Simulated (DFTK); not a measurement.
InTe in DFTK: convergence with cutoff

Crystal: InTe.

```
Te In
1.0
     0.00000    3.08000    3.08000
     3.08000    0.00000    3.08000
     3.08000    3.08000    0.00000
Te In
1 1
Direct
  0.50000 0.50000 0.50000
  0.00000 0.00000 0.00000
```

```yaml
Program: DFTK 0.8.2
Task: convergence study
Functional: PBE
Potentials_or_basis: dojo.nc.sr.pbe.v0_4_1.standard.upf (PBE)
Cutoff: 381 eV
k_mesh: 4 × 4 × 4
Occupations: gaussian, width 0.1 eV
Spin: no spin polarisation
```

These are the settings of the first run; the series varies cutoff, with any setting tied to it.

Hardware: 1 thread of Intel(R) Xeon(R) 6975P-C (Granite Rapids) (shared host).

Task: The values tried are 380.959 eV, 489.805 eV, 598.65 eV, 761.919 eV, 925.187 eV, 1088.45 eV, 1306.15 eV, 1578.26 eV, loosest first. From which on does the pressure stay within 0.1 GPa of the tightest run that finished?

Result: From 1088.45 eV on.

| cutoff | energy less the tightest run, at zero smearing (meV/atom) | pressure (GPa) | SCF cycles |
| --- | --- | --- | --- |
| 380.959 eV | 75626.35 | -1001.92 | 9 |
| 489.805 eV | 23279.00 | -494.69 | 11 |
| 598.65 eV | 5496.21 | -176.22 | 9 |
| 761.919 eV | 302.68 | -15.54 | 14 |
| 925.187 eV | 4.07 | 2.17 | 13 |
| 1088.45 eV | 1.28 | 2.51 | 12 |
| 1306.15 eV | 0.77 | 2.51 | 12 |
| 1578.26 eV | 0.00 | 2.52 | 10 |

Against the tightest run, the energy stays within 1 meV/atom from 1306.15 eV on. The tightest run that finished is the yardstick and may itself not be fully converged.

Caveat, for the tightest run too: the k mesh is coarse (spacing up to 0.44 Å⁻¹), so the values aren't converged. Spin-orbit coupling is left out, which matters for the levels of Te.

Run times: 8 timed runs behind this needed 6.5 to 39 s of wall time each (median 23 s), on one thread of Intel Xeon 6975P-C (Granite Rapids). Launch command: `julia --threads=1 run.jl`. The machines were shared, so the times are rough.
